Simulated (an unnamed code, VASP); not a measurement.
# Cross-check of Ga32P32H (bond-centred H in GaP) between VASP and the unnamed code, part 3 of 3

One calculation is typed for both programs; each brings its own data sets. How far apart do they land? Of the first pair: The structure shown is the start of the unnamed-code relaxation below; VASP solves that cell, so the two are compared at the walk's first step.

VASP 6.6.1 and the unnamed code.

So far. Step 6 (VASP: single point, PBE, start cell, pair 2): The run ends at a pressure of 0.52 GPa, with forces up to 1.3 eV/Å.

### 9. VASP: single point, PBE, relaxed atoms in a fixed cell, pair 3

Level of this step: PBE, spin-polarised from a ferromagnetic start; plane waves and PAW (Ga_d, P, H) (VASP).

The same cell, functional, mesh and smearing now go to VASP, with its own data sets.

The input, INCAR:

```
SYSTEM = Ga32P32H
PREC = Accurate
ENCUT = 400
EDIFF = 1E-06
NELM = 200
ISMEAR = -1
SIGMA = 0.01
LREAL = Auto
ALGO = Normal
GGA = PE
NBANDS = 336
ISPIN = 2
MAGMOM = 0 0 0 0 0.01 0 0 0 0.01 0 0 0 0 0 0 -0 0.01 0 0 0 0 0 0 -0 0 0.01 0.01 0 0.03 0 0 0 -0 0 0 0 0 0.01 0.01 0.05 0 0 0.01 0.01 0 0 0 0 0 0.01 0 0.01 0 0 0 0 0 0 0 -0 0.01 0 0 0.01 0.03
LORBIT = 11
LWAVE = .FALSE.
LCHARG = .FALSE.
ISIF = 2
ISYM = 0
NUPDOWN = 1
LASPH = .TRUE.
GGA_COMPAT = .FALSE.
NCORE = 2
```

The input, POSCAR:

```
Ga32P32H
1.0
   11.0102569600      0.0000000000      0.0000000000
    0.0000000000      0.0000000000    -11.0102569600
    0.0000000000     11.0102569600      0.0000000000
Ga P H
32 32 1
Direct
    0.0003077585      0.0005346240      0.0006476503
    0.0007258354      0.2507183531      0.2509051173
    0.2505640474      0.0009632108      0.2509274796
    0.2500380942      0.2501261223      0.0010829629
    0.9979769295      0.9981280812      0.4996683066
    0.9995016599      0.2495474988      0.7508482926
    0.2494203655      0.9995796335      0.7508688530
    0.2427991044      0.2429608748      0.4999954676
    0.9988669584      0.4999401417      0.0010432814
    0.0013551404      0.7505685811      0.2497733589
    0.2511569140      0.5006073237      0.2497186220
    0.2505823097      0.7505532230      0.0009212645
    0.0010719914      0.5010416964      0.5002026099
    0.0005388886      0.7503634234      0.7502147200
    0.2436941574      0.5019542380      0.7581281250
    0.2517470090      0.7516877506      0.5003538604
    0.4997445433      0.9989438413      0.0009994395
    0.5004184975      0.2512796784      0.2496806885
    0.7504296979      0.0013905429      0.2497398679
    0.7502857803      0.2506028236      0.0009040732
    0.5009746900      0.0012283548      0.5002122556
    0.5018178511      0.2438987718      0.7580576351
    0.7502105665      0.0006022074      0.7502047375
    0.7515619960      0.2518663471      0.5003387915
    0.5009786017      0.5011025650      0.0004617430
    0.5013438655      0.7541417979      0.2468059235
    0.7540313848      0.5013372519      0.2468308047
    0.7510570563      0.7511662824      0.9990931186
    0.5193245744      0.5194781834      0.4781134134
    0.5002215754      0.7509664374      0.7496183706
    0.7508577721      0.5003819917      0.7496029999
    0.7523398444      0.7523900949      0.4993191192
    0.1250767838      0.1252642509      0.1260332668
    0.1262203239      0.3757217507      0.3757503537
    0.3755909353      0.1263634570      0.3757478141
    0.3754867628      0.3756601554      0.1246876505
    0.1204204957      0.1205205420      0.6257719320
    0.1218871114      0.3740889718      0.8785362474
    0.3739887893      0.1220327576      0.8784543966
    0.3491930366      0.3493397317      0.6531459093
    0.1253242178      0.6249290235      0.1248995674
    0.1254533829      0.8752963974      0.3752698851
    0.3755541137      0.6315804337      0.3692402354
    0.3748720218      0.8767426985      0.1248065671
    0.1264274100      0.6256191845      0.6249179697
    0.1249342755      0.8746085444      0.8758703452
    0.3756091414      0.6257152314      0.8754609906
    0.3757036660      0.8763453186      0.6252578063
    0.6247391667      0.1253749060      0.1249133504
    0.6313752063      0.3756531216      0.3692812746
    0.8751440685      0.1255243831      0.3752674148
    0.8766072235      0.3749746032      0.1247111033
    0.6255416263      0.1265765853      0.6249264546
    0.6256538454      0.3757556058      0.8754105038
    0.8744540615      0.1251310168      0.8758154937
    0.8761993792      0.3757845641      0.6252933823
    0.6263018467      0.6263446036      0.1243497237
    0.6257977831      0.8764012660      0.3747019188
    0.8763088572      0.6258867375      0.3746447784
    0.8753895443      0.8754719938      0.1252249472
    0.6290305989      0.6291817073      0.6253690842
    0.6251349768      0.8754603396      0.8748335573
    0.8753582936      0.6252869462      0.8748434296
    0.8750910824      0.8752268706      0.6260078712
    0.4254108325      0.4256731038      0.5639611179
```

The input, KPOINTS:

```
Points of the shifted mesh
1
Reciprocal
 0.2500000000  0.2500000000  0.2500000000 1
```

The projector-augmented-wave data sets are Ga_d, P and H (PBE family, release 64).

On the command line:

```sh
> mpirun -np 8 vasp_std
```

The program printed:

```text
[... set-up lines as in an earlier step ...]
 entering main loop
       N       E                     dE             d eps       ncg     rms          rms(c)
DAV:   1     0.697260382570E+04    0.69726E+04   -0.19553E+05  1360   0.217E+03
DAV:   2     0.131481300380E+04   -0.56578E+04   -0.55135E+04  1400   0.622E+02
DAV:   3    -0.121765163416E+03   -0.14366E+04   -0.13317E+04  1616   0.216E+02
DAV:   4    -0.290801130142E+03   -0.16904E+03   -0.16594E+03  1648   0.701E+01
[...]
DAV:  16    -0.293513476858E+03   -0.34657E-04   -0.25651E-04  1808   0.603E-02    0.805E-03
DAV:  17    -0.293513479741E+03   -0.28822E-05   -0.44074E-05  1728   0.229E-02    0.448E-03
DAV:  18    -0.293513479740E+03    0.10914E-08   -0.24896E-06  1008   0.152E-02
   1 F= -.29351348E+03 E0= -.29351348E+03  d E =-.679908E-10  mag=     1.0000
```

From OUTCAR (step 9):

```text
  FREE ENERGIE OF THE ION-ELECTRON SYSTEM (eV)
  ---------------------------------------------------
  free  energy   TOTEN  =      -293.5134797396 eV

  energy  without entropy=     -293.5134797395  energy(sigma->0) =     -293.51347974

 magnetization (x)
# of ion       s       p       d       tot
------------------------------------------
    1        0.000  -0.000   0.000   0.000
    2       -0.000   0.000   0.000   0.000
    3       -0.000   0.000   0.000   0.000
    4        0.000  -0.000   0.000   0.000
    5        0.004   0.004   0.000   0.008
    6        0.002   0.000   0.000   0.002
    7        0.002   0.000   0.000   0.002
    8        0.004  -0.002   0.002   0.004
    9        0.009   0.005   0.000   0.015
   10        0.000  -0.000   0.000   0.000
   11        0.002   0.000   0.000   0.003
   12        0.002   0.001   0.000   0.003
   13        0.000   0.000   0.000   0.000
[...]
--------------------------------------------------
tot          0.147   0.300   0.025   0.471

[... 1 part as in an earlier step ...]
```

The run ends at a pressure of 0.50 GPa, with forces up to 0.025 eV/Å.

### 10. Comparison

What differs besides the data sets and the points named for the pairs above, as far as they apply: site moments are counted in spheres of each program's own size. Total energies have different zeros and are not compared.

The two programs side by side:

```csv
quantity,unnamed code,VASP,difference
"total moment, fixed by the input (μB)",1.00,1.00,0.00
moment on Ga29 (μB),0.03,0.16,-0.13
moment on P40 (μB),0.05,0.14,-0.09
```

The largest component of a force difference here is 14 meV/Å. The two runs ended with unlike total or site moments, perhaps in different magnetic states; the other differences may follow from that, so they don't measure the programs' precision.

### 11. Outcome

```json
{
 "r.m.s. force difference (single point, PBE, start cell, pair 1)": "0.73 % of the r.m.s. force",
 "r.m.s. force difference (single point, PBE, start cell, pair 2)": "0.92 % of the r.m.s. force",
 "difference in moment on Ga29 (single point, PBE, relaxed atoms in a fixed cell, pair 3)": "-0.13 μB"
}
```

In words: The r.m.s. force difference is 0.92 % of the r.m.s. force (single point, PBE, start cell, pair 2), within the 3 % picked in this series as the mark of a large difference. The runs of the single point, PBE, relaxed atoms in a fixed cell, pair 3 pair ended with unlike moments, so it says little about numerical agreement. What causes the difference of the single point, PBE, relaxed atoms in a fixed cell, pair 3 pair stays open here. Pairs 1 and 2 hold one cell, so they aren't independent. 1 further pair of this series is not shown here. How closely two codes agree says nothing of how well the functional describes the real material.

[Lines on the potential files, build, host, timing and source positions are cut from VASP's logs without a mark.]

[Logs are printed without paths, hosts, clocks, repeated set-up lines and the standing remarks that a program may print on its own settings, such as how far it seeks lower states.]

[Hosts, paths, dates, database ids (printed as entryN), source tags and the programs' standing remarks are cut or masked in the printed files.]

[VASP runs that did not converge can be left out without a line of their own.]
